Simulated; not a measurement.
## LaTaO4: energy above given cell and pressure against volume ratio

All results are calculated. Plane-wave density functional theory, PAW datasets, Gaussian smearing 0.05 eV: equation of state, the given cell scaled in volume with shape and atoms relaxed at each volume.

The cell before it is scaled or strained (space group Cmc2_1, No. 36):
```
CELL_PARAMETERS angstrom
1.98470 -7.49090 0.00000
1.98470 7.49090 0.00000
0.00000 0.00000 5.66890
ATOMIC_POSITIONS crystal
La 0.82450 0.17550 0.82980
La 0.17550 0.82450 0.32980
Ta 0.58460 0.41540 0.78110
Ta 0.41540 0.58460 0.28110
O 0.69830 0.30170 0.57170
O 0.30170 0.69830 0.07170
O 0.66350 0.33650 0.04790
O 0.33650 0.66350 0.54790
O 0.08850 0.91150 0.74550
O 0.91150 0.08850 0.24550
O 0.52830 0.47170 0.44200
O 0.47170 0.52830 0.94200
```

Settings of every row: paw set soft_2; functional PBE; spin treatment none; moment partition spheres; spin axis none; wave cutoff 420 eV; k mesh 6x6x4; symmetry use detected.

Atom hubbard u: 0 on all atoms.

Limits: no spin-orbit coupling, which can matter with elements this heavy.

```
row  volume ratio  V (Å³/atom)  energy above given cell (meV per atom)  pressure (GPa)
  1         0.945       13.274                                      16           7.064
  2          0.96       13.485                                    8.16           4.914
  3          0.98       13.766                                    1.95           2.317
  4             1       14.047                                       0           0.005
  5          1.02       14.328                                    1.72           -1.93
  6          1.04       14.609                                       ?               ?
  7          1.07        15.03                                   18.36          -5.479
  8           1.1       15.451                                   34.89           -7.21
```

Question: what energy above given cell and pressure should row 6 give?

Worked fit of energy above given cell. Take u = (V_r/V)^(2/3) − 1 with V_r = 14.047 Å³ an atom, which is twice the finite (Eulerian) strain; such expansions in the strain, on which the Birch-Murnaghan equation of state is built, carry the rest volume and the bulk modulus. The shown rows have u = 0.03846, 0.02759, 0.01356, 0, -0.01312, -0.04409, -0.06154. Least squares give energy above given cell = 0.016 + 3.1 × u + 10162.2 × u² + 14704 × u³ meV per atom; a parabola predicts inner rows, each left out in turn, worse (root mean square 0.48 against 0.035 meV per atom). The rows lie off it by 0.00, 0.01, -0.01, -0.02, 0.03, -0.01, 0.01. Its lowest point lies at u = -0.0002, or V = 14.05 Å³ an atom, and the curvature there gives the bulk modulus with shape and atoms relaxed, B = (4/9)(1 + u)² E″(u)/V = 103 GPa. The withheld row has u = -0.02581, so the fit gives 0.016 + 3.1 × (-0.02581) + 10162.2 × (-0.02581)² + 14704 × (-0.02581)³ = 6.45 meV per atom.

The calculation gave 6.51 meV per atom. The fit lies 0.06 meV per atom (0.17 % of the column's range) below it; its largest miss of a shown row is 0.03 meV per atom.

Worked fit of pressure. Take u = (V_r/V)^(2/3) − 1 with V_r = 14.047 Å³ an atom, which is twice the finite (Eulerian) strain; such expansions in the strain, on which the Birch-Murnaghan equation of state is built, carry the rest volume and the bulk modulus. The shown rows have u = 0.03846, 0.02759, 0.01356, 0, -0.01312, -0.04409, -0.06154. Least squares give pressure = 0.0575 + 157.116 × u + 651.83 × u² GPa; a straight line predicts inner rows, each left out in turn, worse (root mean square 0.63 against 0.095 GPa). The rows lie off it by 0.000, 0.025, 0.009, -0.053, -0.038, 0.124, -0.067 (root mean square 0.06 GPa). The pressure vanishes at u = -0.0004, or V = 14.05 Å³ an atom, and there the bulk modulus with shape and atoms relaxed is B = −V dP/dV = (2/3)(1 + u) dP/du = 104 GPa. The withheld row has u = -0.02581, so the fit gives 0.0575 + 157.116 × (-0.02581) + 651.83 × (-0.02581)² = -3.563 GPa.

The calculation gave -3.544 GPa. The fit lies 0.019 GPa (0.13 % of the column's range) below it; its largest miss of a shown row is 0.124 GPa.

Wall-clock times with 12 atoms in the input, where recorded: PBE single point, 83 s; PBE fixed-volume relaxation (7 runs), 84 s to 2.5 min each. They ran on 4 threads of Arm Neoverse V2. Launch command: `dft run input.yaml --threads 4 --pin off --max-ram 8192MiB --backend cpu --events-out ev --progress --plain --runs-dir out`. Each time covers all that its run computed. The hosts were shared, and the program was a development build.
